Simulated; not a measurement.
# Ta2O5 (P2/m): a series of runs

One crystal, Ta2O5, is run at these levels: PBEsol+U, PBE; tasks: relaxation of cell and atoms, single point.

All numbers are computed with an electronic-structure code; they aren't measurements. Logs are shortened: lines on timing, memory, paths and dates and some standing lists are left out, and cuts for length are marked.

## Step 1: Starting point

Symmetry: P2/m, No. 10, monoclinic system. Conventional cell: a = 3.841 Å, b = 3.863 Å, c = 6.778 Å, α = 90.00°, β = 105.57°, γ = 90.00°. Ta (site symmetry m) has 5 O at 1.90 to 2.00 Å as nearest neighbours. Around O (site symmetry 2/m) lie 2 Ta at 1.90 Å. Around O (site symmetry m) lie 3 Ta at 1.98 to 2.21 Å. O (site symmetry m) is surrounded by 2 Ta at 1.93 Å.

The cell comes from a database or a generator and needn't be the stable form of this composition.

## Step 2: Relaxation of cell and atoms, PBEsol+U

Contents of input.yaml:

```yaml
crystal:
  lattice:
    - [3.8414080139, 0.0, 0.0]
    - [0.0, 3.86271575, 0.0]
    - [-1.8189421445, 0.0, 6.5289594201]
  atoms:
    - { symbol: Ta, position: [0.35046927, 0.0, 0.20868547] }
    - { symbol: Ta, position: [0.64953073, 0.0, 0.79131453] }
    - { symbol: O, position: [0.5, 0.0, 0.5] }
    - { symbol: O, position: [0.81023943, 0.0, 0.12937875] }
    - { symbol: O, position: [0.18976057, 0.0, 0.87062125] }
    - { symbol: O, position: [0.3378757, 0.5, 0.20167071] }
    - { symbol: O, position: [0.6621243, 0.5, 0.79832929] }
hamiltonian:
  xc: pbesol
  pseudopotentials: { kind: paw }
  hubbard: { sites: [{ species: Ta, l: d, u_eff: 6.2 }] }
kpoints:
  mp_grid: { grid: [7, 7, 4] }
scf:
  occupations: { method: fermi_dirac, width: 0.05 }
output:
  forces: true
  stress: true
  eigenvalues: true
relax:
  f_tol: 0.01
  max_steps: 40
  cell: { stress_tol: 0.05 }
```

Potentials or basis: built-in PAW.

On the command line:

```console
dft run input.yaml --threads 4 --pin off --max-ram 11264MiB --backend cpu --events-out ev --progress --plain --runs-dir out
```

Standard output:

```text
Warning: RAYON_NUM_THREADS=4 ignored (pool sized by the plan → 4); use --threads N
Ta: projections on atomic orbitals take those of the free atom [Kr 4d10 4f14] 5s2 5p6 5d3 6s2, of charge +0.00 (hamiltonian.pseudopotentials.projection_atoms); the dataset's partial waves leave at most 6.0e-5 of an orbital's norm unspanned inside its sphere
O: projections on atomic orbitals take those of the free atom [He] 2s2 2p4, of charge +0.00 (hamiltonian.pseudopotentials.projection_atoms); the dataset's partial waves leave at most 1.9e-8 of an orbital's norm unspanned inside its sphere
Engine: dft, aarch64-unknown-linux-gnu
Pseudopotentials: kind: paw
Pseudopotential: Ta, paw, valence charge 13, recommended cutoff 420 eV (normal), Ta.paw
Pseudopotential: O, paw, valence charge 6, recommended cutoff 420 eV (normal), O.paw
Functional definition: PBEsol
  exchange = pbesol_x
  correlation = pbesol_c
Crystal: 7 atoms, lattice volume = 96.878 Å³
Basis set: ecut = 420 eV, 1913 PW (Γ), exchange–correlation on 54×54×96 points (8 copies of the dense FFT grid, shifted against one another)
Bands: 35, of which v1, the nominal top of the filled ones, is band 28 counted from 1 (27 counted from 0)
Symmetry: 4 space group operations
Space group: P2/m (ITA 10), of the structure as read, at distance tolerance 4.6e-5 Å
k-points: 60 of 196
Non-local potential: Ta, projectors of the file, l = 0: 3, l = 1: 2, l = 2: 2, l = 3: 1
Non-local potential: O, projectors of the file, l = 0: 2, l = 1: 2, l = 2: 1
PAW form: soft (Blöchl's): semilocal exchange-correlation on the pseudo side does not see the compensation charge
PAW frozen core: Ta, regenerated for the run's functional, and the local potential with it (the file was generated under x = pbe(κ = 0.804, μ = 0.2195149727645171), c = pbe(β = 0.06672455060314922))
PAW frozen core: O, regenerated for the run's functional, and the local potential with it (the file was generated under x = pbe(κ = 0.804, μ = 0.2195149727645171), c = pbe(β = 0.06672455060314922))
PAW one-centre angular grid: Ta, 590 points (default); XC on 64 Gauss nodes
PAW one-centre angular grid: O, 110 points (default); XC on 64 Gauss nodes
Initial density: superposition of atomic densities (chi_scale 0.1, normalization cell, long waves of neutral atoms under a Hubbard term (reshape's long-wave potential 0.02 eV rms, cloud 2.36 Å wide))
Initial wavefunctions: pseudopotential atomic-orbital guess
Functional: x = pbesol(κ = 0.804, μ = 0.12345679012345678), c = pbesol(β = 0.046)
SCF iter   1: F=—  HF=-22413.526287 eV  |F-HF|=—  |Δ(HF+E_count)|=         —  Δρ=8.32e-2  dr2=6.45e0  ethr=3.10e-3  ⟨swp⟩=5.9  Hψ=8789  notcnv=0
preconditioner: auto → Resta (q_TF=auto, 2.490 Å⁻¹)  ε∞=4.7  [insulator: Δε(μ)=3.934 eV  Ē_g=12.458 eV  σ=0.050 eV  W_gap=1.00  n_scr=26 (ndim 8)  ℏωp=23.9 eV  f_vac=0.086  D(μ)=0.00/eV (n_scr^D=0)  ε∞_Penn≈4.7]
SCF iter   2: F=—  HF=-22412.306929 eV  |F-HF|=—  |Δ(HF+E_count)|=    1.22e0  Δρ=4.02e-2  dr2=7.56e-1  ethr=3.10e-3  ⟨swp⟩=2.5  Hψ=4219  notcnv=0  defer=78
SCF iter   3: F=—  HF=-22412.257494 eV  |F-HF|=—  |Δ(HF+E_count)|=   4.94e-2  Δρ=1.96e-2  dr2=2.76e-1  ethr=1.35e-3  ⟨swp⟩=2.0  Hψ=2366  notcnv=0  defer=78
SCF iter   4: F=—  HF=-22412.250988 eV  |F-HF|=—  |Δ(HF+E_count)|=   6.51e-3  Δρ=4.01e-3  dr2=1.77e-2  ethr=4.93e-4  ⟨swp⟩=2.2  Hψ=3335  notcnv=0  defer=78
SCF iter   5: F=—  HF=-22412.256042 eV  |F-HF|=—  |Δ(HF+E_count)|=   5.05e-3  Δρ=2.62e-3  dr2=7.04e-3  ethr=3.16e-5  ⟨swp⟩=2.1  Hψ=4032  notcnv=0  defer=78
SCF iter   6: F=—  HF=-22412.258698 eV  |F-HF|=—  |Δ(HF+E_count)|=   2.66e-3  Δρ=9.85e-4  dr2=1.28e-3  ethr=1.26e-5  ⟨swp⟩=2.0  Hψ=2916  notcnv=0  defer=78
SCF iter   7: F=—  HF=-22412.260358 eV  |F-HF|=—  |Δ(HF+E_count)|=   1.66e-3  Δρ=2.71e-4  dr2=1.18e-4  ethr=2.28e-6  ⟨swp⟩=2.0  Hψ=3052  notcnv=0  defer=78
SCF iter   8: F=—  HF=-22412.260601 eV  |F-HF|=—  |Δ(HF+E_count)|=   2.42e-4  Δρ=2.08e-4  dr2=3.46e-5  ethr=2.11e-7  ⟨swp⟩=2.0  Hψ=3231  notcnv=0  defer=78
SCF iter   9: F=—  HF=-22412.260608 eV  |F-HF|=—  |Δ(HF+E_count)|=   6.83e-6  Δρ=2.73e-5  dr2=7.10e-7  ethr=6.17e-8  ⟨swp⟩=2.0  Hψ=3137  notcnv=0  defer=78
SCF iter  10: F=-22412.260611 eV  HF=-22412.260611 eV  |F-HF|=2.15e-7  |Δ(HF+E_count)|=   3.41e-6  Δρ=7.21e-6  dr2=6.14e-8  ethr=1.79e-10  ⟨swp⟩=12.4  Hψ=10356  notcnv=0
SCF 1 converged in 10 iterations: F = -22412.260611 eV  dr2 = 6.14e-8
relax step   1: F+E_penalty+E_count = -22412.26061115 eV  Δ(F+E_penalty+E_count) = +0.000e0 eV  max|allowed force component| = 2.010e-1 eV/Å  Δτ_max = 0.0000 Å  P = +2.012 GPa  Ω = 96.878 Å³  (10 SCF iters, dr2 threshold 1.00e-7 eV, accepted)
Crystal: 7 atoms, lattice volume = 97.832 Å³
Basis set: ecut = 420 eV, 1945 PW (Γ), exchange–correlation on 54×54×96 points (8 copies of the dense FFT grid, shifted against one another)
Initial density: handed on by an earlier stage of this run
Initial wavefunctions: those handed on with the density
iter 1 solved again at ethr=6.08e-6 eV; its pass at ethr=3.10e-3 eV (dr2=3.41e-3 eV) is discarded
SCF iter   1: F=—  HF=-22412.268871 eV  |F-HF|=—  |Δ(HF+E_count)|=         —  Δρ=2.08e-3  dr2=3.36e-3  ethr=6.08e-6  ⟨swp⟩=2.0  Hψ=11207  notcnv=0
preconditioner: auto → Resta (q_TF=auto, 2.486 Å⁻¹)  ε∞=5.1  [insulator: Δε(μ)=3.015 eV  Ē_g=11.729 eV  σ=0.050 eV  W_gap=1.00  n_scr=26 (ndim 8)  ℏωp=23.7 eV  f_vac=0.160  D(μ)=0.00/eV (n_scr^D=0)  ε∞_Penn≈5.1]
[... 68 lines left out ...]
iter 1 solved again at ethr=2.57e-7 eV; its pass at ethr=3.10e-3 eV (dr2=1.44e-4 eV) is discarded
SCF iter   1: F=—  HF=-22412.275644 eV  |F-HF|=—  |Δ(HF+E_count)|=         —  Δρ=5.38e-4  dr2=1.56e-4  ethr=2.57e-7  ⟨swp⟩=3.0  Hψ=11586  notcnv=0
preconditioner: auto → Resta (q_TF=auto, 2.486 Å⁻¹)  ε∞=5.1  [insulator: Δε(μ)=2.993 eV  Ē_g=11.734 eV  σ=0.050 eV  W_gap=1.00  n_scr=26 (ndim 8)  ℏωp=23.7 eV  f_vac=0.159  D(μ)=0.00/eV (n_scr^D=0)  ε∞_Penn≈5.1]
SCF iter   2: F=—  HF=-22412.275627 eV  |F-HF|=—  |Δ(HF+E_count)|=   1.67e-5  Δρ=3.02e-4  dr2=5.23e-5  ethr=2.57e-7  ⟨swp⟩=1.0  Hψ=2100  notcnv=0
SCF iter   3: F=—  HF=-22412.275624 eV  |F-HF|=—  |Δ(HF+E_count)|=   3.25e-6  Δρ=7.68e-5  dr2=4.69e-6  ethr=9.34e-8  ⟨swp⟩=2.1  Hψ=3006  notcnv=0
SCF iter   4: F=—  HF=-22412.275623 eV  |F-HF|=—  |Δ(HF+E_count)|=   5.74e-7  Δρ=2.06e-5  dr2=3.77e-7  ethr=8.37e-9  ⟨swp⟩=2.0  Hψ=3219  notcnv=0
SCF iter   5: F=-22412.275624 eV  HF=-22412.275623 eV  |F-HF|=2.18e-8  |Δ(HF+E_count)|=   2.58e-7  Δρ=7.55e-6  dr2=4.71e-8  ethr=1.35e-10  ⟨swp⟩=5.9  Hψ=8605  notcnv=0
SCF 8 converged in 5 iterations: F = -22412.275624 eV  dr2 = 4.71e-8
relax step   8: F+E_penalty+E_count = -22412.27562352 eV  Δ(F+E_penalty+E_count) = +6.205e-5 eV  max|allowed force component| = 5.247e-4 eV/Å  Δτ_max = 0.0056 Å  P = +0.002 GPa  Ω = 97.837 Å³  energy of the carried Pulay correction = -1.387e-4 eV  (5 SCF iters, dr2 threshold 7.54e-8 eV, accepted)
iter 1 solved again at ethr=5.32e-8 eV; its pass at ethr=3.10e-3 eV (dr2=2.98e-5 eV) is discarded
SCF iter   1: F=—  HF=-22412.275765 eV  |F-HF|=—  |Δ(HF+E_count)|=         —  Δρ=2.49e-5  dr2=7.80e-8  ethr=5.32e-8  ⟨swp⟩=4.1  Hψ=15068  notcnv=0
SCF iter   2: F=—  HF=-22412.275776 eV  |F-HF|=—  |Δ(HF+E_count)|=   1.02e-5  Δρ=1.25e-5  dr2=2.20e-8  ethr=1.39e-10  ⟨swp⟩=2.4  Hψ=3754  notcnv=0
SCF iter   3: F=—  HF=-22412.275779 eV  |F-HF|=—  |Δ(HF+E_count)|=   3.42e-6  Δρ=3.91e-6  dr2=6.18e-9  ethr=3.93e-11  ⟨swp⟩=2.0  Hψ=2943  notcnv=0
SCF iter   4: F=—  HF=-22412.275779 eV  |F-HF|=—  |Δ(HF+E_count)|=   2.17e-7  Δρ=1.07e-6  dr2=6.20e-10  ethr=1.10e-11  ⟨swp⟩=2.0  Hψ=3125  notcnv=0
SCF iter   5: F=—  HF=-22412.275779 eV  |F-HF|=—  |Δ(HF+E_count)|=   1.91e-8  Δρ=5.98e-7  dr2=2.84e-10  ethr=1.11e-12  ⟨swp⟩=2.0  Hψ=3300  notcnv=0
SCF iter   6: F=-22412.275779 eV  HF=-22412.275779 eV  |F-HF|=4.00e-11  |Δ(HF+E_count)|=  2.62e-10  Δρ=9.50e-8  dr2=1.34e-11  ethr=1.00e-12  ⟨swp⟩=3.7  Hψ=8354  notcnv=0
SCF 9 converged in 6 iterations: F = -22412.275779 eV  dr2 = 1.34e-11
relax step   9: F+E_penalty+E_count = -22412.27577924 eV  Δ(F+E_penalty+E_count) = -1.557e-4 eV  max|allowed force component| = 5.581e-4 eV/Å  Δτ_max = 0.0000 Å  P = +0.004 GPa  Ω = 97.837 Å³  stress off target by 2.27e-2 GPa  SCF on the basis re-selected at this cell (its energy is not comparable with the rows above)  (6 SCF iters)
basis re-selected at this cell: Δ(F+E_penalty+E_count) = -1.557e-4 eV, ΔP = +0.002 GPa vs the last step (what re-selecting the basis moved, of the pressure what is left beyond the Pulay correction that the steps carried, after the strain that the cell walked since its last selection, with what the two solves' SCF thresholds leave and, on support functions, any second-order correction that the steps lacked; it is no measure of the basis error at this ecutwfc). This SCF's stress stands 2.27e-2 GPa from its target on what of the cell is left free (relax.cell.stress_tol is 5.00e-2 GPa) and its largest allowed force component is 5.58e-4 eV/Å (relax.f_tol is 1.00e-2 eV/Å): within both
SCF converged after 6 iterations
Free energy (F): -22412.275779 eV
Harris-Foulkes:  -22412.275779 eV  (|F-HF|=4.00e-11)
Internal energy: -22412.275779 eV  (E = F + TS)
E sigma→0 (E₀):  -22412.275779 eV
Fermi energy:    8.717752 eV
--- Per-component energies (eV) ---
  E_band       = -554.819602
  E_kinetic    = 1597.182075
  E_local      = -4452.849496  (includes V_loc(G=0)·N_el)
  E_nonlocal   = 273.682670
  E_hartree    = 1649.268379
  E_xc         = -793.975451
  E_vxc        = -869.288354  (∫ρ·V_xc dr)
  E_hubbard    = 11.834122  (on-site DFT+U / exact-exchange correction)
  E_vhub       = 7.371640  (the Hubbard potential's part of the band-sum identity)
  E_paw        = -17307.455871  (= ΣΔE_a)
  E_vpaw       = -409.467507  (= ΣTr[D̂ρ^β])
  E_aug_tail   = 0.012496  (compensation charges beyond the density's cutoff)
  E_ewald      = -3390.578436
  E_core_change = 0.603732  (= ΣΔE_core)
  E_smearing   = -0.000000  (= −TS)
  E_closure    = 0.000000  (closes the sum)
  Σ components = -22412.275779   (vs F -22412.275779, Δ=0.00e0)
--- Forces (eV/Å), atoms counted from 1 ---
  atom   1  Ta     0.00025465     0.00000000     0.00021688
  atom   2  Ta    -0.00025465     0.00000000    -0.00021688
  atom   3  O      0.00000000     0.00000000     0.00000000
  atom   4  O      0.00010724     0.00000000     0.00018869
  atom   5  O     -0.00010724     0.00000000    -0.00018869
  atom   6  O      0.00055806     0.00000000    -0.00001519
  atom   7  O     -0.00055806     0.00000000     0.00001519
  max |Σ_I F_I| component: 1.08e-19 eV/Å
--- Stress (GPa, compression-positive) ---
        0.009256       0.000000      -0.017106
        0.000000       0.001564       0.000000
       -0.017106       0.000000       0.001005
  P = ⅓ Tr σ = 0.0039 GPa (0.039 kbar)
--- Band table (eV; the first three rows and the last of 60) ---
  k-point 0: bands = ["-61.7092", "-61.6963", "-28.3884", "-28.2462", "-28.1863", "-28.1653", "-28.0415", "-28.0218", "-11.2577", "-10.2361", "-9.6020", "-9.5203", "-9.4767", "2.0404", "2.1498", "2.3258", "4.0375", "4.3703", "4.7206", "4.7422", "5.0001", "5.3673", "5.7003", "6.1439", "6.1721", "6.4184", "6.5263", "6.6099", "10.2112", "10.6200", "10.7481", "12.0781", "12.1172", "12.2167", "13.6762"]
  k-point 1: bands = ["-61.7089", "-61.6980", "-28.3630", "-28.2477", "-28.1916", "-28.1849", "-28.0402", "-28.0231", "-11.1769", "-10.2448", "-9.7502", "-9.5537", "-9.3911", "1.5184", "2.2766", "2.9379", "4.0517", "4.4863", "4.4888", "4.7201", "4.9311", "5.4443", "5.8164", "6.1770", "6.2161", "6.3017", "6.4402", "6.5580", "10.1940", "10.6399", "10.6773", "12.1311", "12.1926", "12.6867", "13.5740"]
  k-point 2: bands = ["-61.7083", "-61.7002", "-28.3249", "-28.2492", "-28.2307", "-28.1836", "-28.0385", "-28.0247", "-11.0816", "-10.2557", "-9.8908", "-9.5506", "-9.3623", "1.3345", "2.2304", "3.5154", "4.0660", "4.1457", "4.6673", "4.7002", "4.7974", "5.5306", "5.9911", "6.1198", "6.1918", "6.3316", "6.3325", "6.4613", "10.1782", "10.6179", "10.6585", "12.1470", "12.2960", "12.8369", "13.4719"]
  k-point 59: bands = ["-61.7016", "-61.7014", "-28.3838", "-28.3450", "-28.2258", "-28.1760", "-28.1289", "-28.1219", "-10.1566", "-9.7160", "-9.4196", "-8.3550", "-8.3133", "1.0104", "1.6350", "1.7071", "1.8770", "2.3340", "2.5912", "2.8685", "3.1084", "3.7463", "4.6604", "4.8791", "5.1698", "6.5098", "7.0416", "7.1855", "11.1984", "12.6573", "13.1155", "13.3826", "13.7201", "13.9197", "14.6715"]
Occupation matrices written to <dir>
--- Relaxed structure (7 steps of the walk, 7 accepted, 2 SCFs on fresh bases) ---
  F+E_penalty+E_count = -22412.27577924 eV   max|allowed force component| = 5.581e-4 eV/Å   (the final SCF, on the basis selected at the relaxed cell)
  cell:  # Å, volume = 97.8370 Å³
    - [3.8763445511423145, -6.188639408480654e-18, -0.027871154133963783]
    - [-6.222966898519934e-18, 3.8686250841443055, -5.869348363670261e-19]
    - [-1.8828554735232503, 1.9383106371891347e-18, 6.537688795163373]
  atoms:
    - { symbol: Ta, position: [0.3532298269613895, -5.774801449583715e-19, 0.20714679955300538] }
    - { symbol: Ta, position: [0.6467701730386106, 5.774801449583718e-19, 0.7928532004469946] }
    - { symbol: O, position: [0.5000000000000001, 1.6851887013388314e-34, 0.5] }
    - { symbol: O, position: [0.8134902601909952, -6.629374632282894e-19, 0.1276123822871352] }
    - { symbol: O, position: [0.18650973980900495, 6.629374632282893e-19, 0.8723876177128651] }
    - { symbol: O, position: [0.3496901396699342, 0.5, 0.20105954903620277] }
    - { symbol: O, position: [0.6503098603300661, 0.5, 0.7989404509637976] }
```

It took 27 s on 4 threads of Arm Neoverse V2, shared host; peak memory 0.63 GiB.

Results:

| Property | Result |
| --- | --- |
| Free energy | -22412.2758 eV |
| Relaxed volume | 13.98 Å³/atom |
| Relaxed cell | a = 3.876 Å, b = 3.869 Å, c = 6.803 Å, α = 90.00°, β = 106.48°, γ = 90.00° |
| Space group after relaxing (to 0.05 Å) | Cmmm (No. 65) |
| Energy gained by relaxing | 2.2 meV/atom |
| Ionic steps | 9 |
| Pressure after relaxing | 0.0 GPa |
| Band gap on the k mesh | 2.99 eV, indirect (least direct gap 3.60 eV) |

Step by step:
```csv
step,energy change (eV),largest force (eV/Å),volume (Å³)
1,0.0000,0.2038,96.88
2,-0.0073,0.1176,97.83
3,-0.0094,0.0497,97.86
4,-0.0098,0.1024,97.81
5,-0.0104,0.0442,97.78
6,-0.0106,0.0020,97.80
7,-0.0151,0.0020,97.80
8,-0.0150,0.0005,97.84
9,-0.0152,0.0006,97.84
```

Final structure:
```cif
data_structure
_symmetry_space_group_name_H-M 'P 1'
_symmetry_Int_Tables_number 1
_cell_length_a 3.8764
_cell_length_b 3.8686
_cell_length_c 6.8034
_cell_angle_alpha 90.000
_cell_angle_beta 106.478
_cell_angle_gamma 90.000
_cell_volume 97.84
loop_
_atom_site_label
_atom_site_type_symbol
_atom_site_fract_x
_atom_site_fract_y
_atom_site_fract_z
_atom_site_occupancy
Ta1 Ta 0.35323 0.00000 0.20715 1
Ta2 Ta 0.64677 0.00000 0.79285 1
O1 O 0.50000 0.00000 0.50000 1
O2 O 0.81349 0.00000 0.12761 1
O3 O 0.18651 0.00000 0.87239 1
O4 O 0.34969 0.50000 0.20106 1
O5 O 0.65031 0.50000 0.79894 1
```

Levels at points of the mesh, in eV from the valence-band top:
```csv
k point,band 26,band 27,band 28,band 29,band 30,band 31
"(0.00, 0.00, 0.00)",-0.77,-0.66,-0.58,3.03,3.43,3.56
"(0.00, 0.00, -0.50)",-0.85,-0.85,-0.72,2.99,3.43,3.47
```

Eigenvalues of the final occupation matrices:
```tsv
site	spin	trace	eigenvalues
site 1	1	1.31	0.19 0.23 0.24 0.30 0.34
site 2	1	1.31	0.19 0.23 0.24 0.30 0.34
```

Caveat: odd divisions of the mesh miss points on the zone boundary, where band edges often lie, so the gap on the mesh can be too wide; the plane-wave basis is chosen anew once the cell has moved, so the energies of steps on either side of that aren't comparable; the pressure holds a Pulay correction of +0.6 GPa for the finite cutoff; spin-orbit coupling is left out, which moves the levels of the heavy elements; the PAW data sets come from PBE, with cores solved anew for the run's functional, which leaves a small shift of forces and pressure.

(Continued in part 2 of 2.)
